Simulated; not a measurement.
The calculation used DFT PBE, scalar-relativistic, plane waves, PAW. All cells share a 420 eV cutoff and Γ-centred k meshes spaced about 0.3 Å⁻¹ or finer (0.25 for metals, 2π included). Collinear spin where magnetic atoms keep a moment.

Temperature and zero-point effects are left out.

Two relaxed structures of Cr3B4:

1. (no moments) Space group P6/mmm (No. 191), hexagonal, a = 2.961 Å, c = 7.833 Å. Around Cr on a site of symmetry 6mm lie 1 Cr at 2.12 Å and 6 B at 2.19 Å; Cr on a site of symmetry 6/mmm has 12 B at 2.27 Å; around B lie 3 B at 1.71 Å and 6 Cr at 2.19–2.27 Å.

2. (no moments) Space group R-3m (No. 166), trigonal, a = 2.949 Å, c = 23.061 Å. Around Cr on a site of symmetry 3m lie 6 B at 2.15–2.17 Å; Cr on a site of symmetry -3m is surrounded by 12 B at 2.26–2.27 Å; B on its first site has 3 B at 1.70 Å and 6 Cr at 2.17–2.26 Å; B on its second site has 3 B at 1.70 Å and 6 Cr at 2.15–2.27 Å.

Question: Which form is favoured at zero pressure, and by what margin per atom?

Answer: Cell 2 is lower, by 83 meV/atom. Cell 1 has space group P6/mmm (No. 191), 8.5 Å³/atom and no gap on its mesh; cell 2 has space group R-3m (No. 166), 8.3 Å³/atom and no gap. Cell 1 and cell 2 both hold B–B nets. Both come from trial cells of a structure search. A cell as deposited in COD, relaxed alike to Immm, lies 118 meV/atom below the lower of the two.

Trial moments fell under 0.15 μB along the way in P6/mmm and R-3m; another start might hold them. With atoms moved at random, cell 2 came back. Cell 1 had no clear such test and can be a saddle point.

Wall-clock times, where recorded: PBE cell relaxation (5 runs, 7 atoms), 89 s to 4.4 min each on one thread; PBE phonon run, 14 min on 3 threads. They ran on Intel Xeon at 2.7 GHz. Launch command of the longest: `dft run input.yaml --threads 3 --pin off --max-ram 7680MiB --backend cpu --events-out ev --progress --plain --runs-dir out`. Each time covers all that its run computed. The hosts were shared with other jobs. The program was a development build.
